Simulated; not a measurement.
Wires are cut from relaxed bulk CaCd (Pm-3m, 28.49 Å³/atom, gap on the mesh 0.00 eV); atoms and period are relaxed, and energies count from that bulk.

The calculation used DFT PBE, scalar-relativistic, plane waves, PAW.

Cutoff 420 eV, Gaussian smearing of 0.05 eV, energies at zero smearing, symmetry of each start kept, no spin polarisation.

| start | atoms | k mesh | excess energy (eV per host atom) | line energy (eV/Å) | period (Å) | gap on the mesh (eV) |
| --- | --- | --- | --- | --- | --- | --- |
| [111] wire, 8 host atoms a period | 8 | 1×1×5 | 0.713 | 0.940 | 6.069 | 0 |
| [111] wire, 14 host atoms a period | 14 | 1×1×5 | 0.537 | 1.158 | 6.497 | 0 |

Each run keeps its start's symmetry and one magnetic start, so lower states can exist.

Cost: 2 runs of about 23 core-minutes in all, on Arm Neoverse V1 (shared hosts).